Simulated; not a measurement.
# SnS₂: Te on a S site

All numbers below come from DFT PBE+D3(BJ), scalar-relativistic, plane waves, PAW. Run with 420 eV cutoff, 2×2×2 k-mesh, Gaussian smearing of 0.01 eV, collinear spin in charge +1, -1 alone.

Host crystal, relaxed:

```
Sn S
1.0
     3.66851    0.00000    0.00000
    -1.83425    3.17702    0.00000
     0.00000    0.00000   11.65268
Sn S
2 4
Direct
  0.33333 0.66667 0.62508
  0.66667 0.33333 0.12508
  0.66667 0.33333 0.75188
  0.33333 0.66667 0.25188
  0.00000 0.00000 0.99804
  0.00000 0.00000 0.49804
```

Supercell of 42 atoms, rows in host cell vectors: 1 3 0; 2 -1 0; 0 0 -1. Atoms relax at the host's cell, keeping the symmetry that the supercell leaves at the site. The cell is small, so energies carry finite-size errors of tenths of an eV. The host's Kohn–Sham gap is 1.07 eV. Atoms are taken from and returned to the elements' standard states. Charged cells are corrected for image charges with the computed static dielectric tensor (mean 15.0) and aligned with the host's potential at far atoms (alignment terms reach 0.33 eV; the program doubts the alignment in some charges, where it is up to 0.33 eV). No band-filling term is added, and the Fermi level counts from the host's valence band top.

Spin-orbit coupling is left out, which matters for the bands and energies of heavy elements. Starting moments were lost in some runs.

Defect: Te on a S site set at (0.667, 0.333, 0.752) of the host cell. Before relaxation its nearest neighbours are 3 Sn at 2.58 Å.

| charge | E_f at the valence band top (eV) | over the neutral state (eV) | moment (μB) | largest move (Å) | atoms near the site |
| --- | --- | --- | --- | --- | --- |
| +1 | 0.62 | -0.21 | 0.00 | 0.38 | 3 Sn at 2.90 Å |
| 0 | 0.83 | 0.00 | 0.00 | 0.31 | 3 Sn at 2.86 Å |
| -1 | 1.98 | 1.14 | 0.00 | 0.31 | 3 Sn at 2.86 Å |

Among the charges computed the stable one is +1 at the valence band top, changing to 0 at 0.21 eV. In charge -1 the extra carrier would gain by moving to a band edge of the host, so it isn't bound in the gap. In charge +1, -1 the cell has partly filled bands: a level of the defect may be part filled, the carrier may sit in the host's bands, or levels may cross between the k points, so transitions that involve it are doubtful. Other sites of the defect weren't tried.

Cost: 4 runs of about 40 core-minutes in all, on Arm Neoverse V2 (shared hosts).